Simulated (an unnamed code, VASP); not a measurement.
**YN in VASP and in the unnamed code**

INCAR

```
SYSTEM = YN
PREC = Accurate
ENCUT = 520
EDIFF = 1E-6
ISMEAR = 0
SIGMA = 0.1
LREAL = .FALSE.
LASPH = .TRUE.
NELM = 100
ALGO = Fast
ISIF = 2
LWAVE = .FALSE.
LCHARG = .FALSE.
GGA = PS
NBANDS = 24
```

File KPOINTS:

```
regular mesh
0
G
  6 6 4
  0 0 0
```

POSCAR

```
YN
1.0
    4.0398704122      0.0000000000      0.0000000000
   -2.0199352061      3.4986304050      0.0000000000
    0.0000000000      0.0000000000      4.9298340000
Y N
2 2
Direct
    0.3333333300      0.6666666700      0.7500000000
    0.6666666700      0.3333333300      0.2500000000
    0.3333333300      0.6666666700      0.2500000000
    0.6666666700      0.3333333300      0.7500000000
```

Input for the unnamed code:

```yaml
crystal:
  lattice:
    - [4.0398704122, 0.0, 0.0]
    - [-2.0199352061, 3.498630405, 0.0]
    - [0.0, 0.0, 4.929834]
  atoms:
    - { symbol: "Y", position: [0.33333333, 0.66666667, 0.75] }
    - { symbol: "Y", position: [0.66666667, 0.33333333, 0.25] }
    - { symbol: "N", position: [0.33333333, 0.66666667, 0.25] }
    - { symbol: "N", position: [0.66666667, 0.33333333, 0.75] }
basis:
  ecutwfc: 420
kpoints:
  mp_grid: { grid: [6, 6, 4] }
hamiltonian:
  xc: pbesol
scf:
  occupations: { method: gaussian, width: 0.1 }
output:
  forces: true
  stress: true
  eigenvalues: true
```

The cell comes from a database or a generator and needn't be the stable form of this composition.

Alike in both runs: task single point; functional PBEsol; k mesh 6 × 6 × 4; occupations gaussian, width 0.1 eV; no spin polarisation.

|  | VASP | unnamed code |
| --- | --- | --- |
| version | VASP 6.6.1 | unnamed code |
| potentials or method | VASP PAW PBE potentials, release 64 (Y_sv, N) | scalar-relativistic, plane waves, PAW |
| plane-wave cutoff (eV) | 520 | 420 |
| valence electrons in the cell | 32 | 32 |

|  | VASP | unnamed code | unnamed code less VASP |
| --- | --- | --- | --- |
| gap on the k mesh at the Fermi level (eV) | 0.66 | 0.66 | +0.005 |
| least direct gap on the mesh (eV) | 0.93 | 0.93 | +0.006 |
| pressure (GPa) | -5.1 | -4.9 | +0.16 |
| largest component of the traceless stress (GPa) | 0.40 | 0.39 | -0.009 |

Caveats: the PAW data sets were made with another functional, which shifts forces and pressure a little (VASP). A k mesh can miss the band edges. PBEsol gaps usually lie below the measured ones, often by a third to a half.

Cost of the runs:

- unnamed code: 0.64 s of wall time on 4 threads of an Arm Neoverse V1, started by `dft run input.yaml --threads 4 --pin off --max-ram 5120MiB --backend cpu --events-out ev --progress --plain --runs-dir out`.

Each time is that of a single run on a host shared with other jobs, which can slow it. A time includes anything else that the run computed. The unnamed code was a development build.
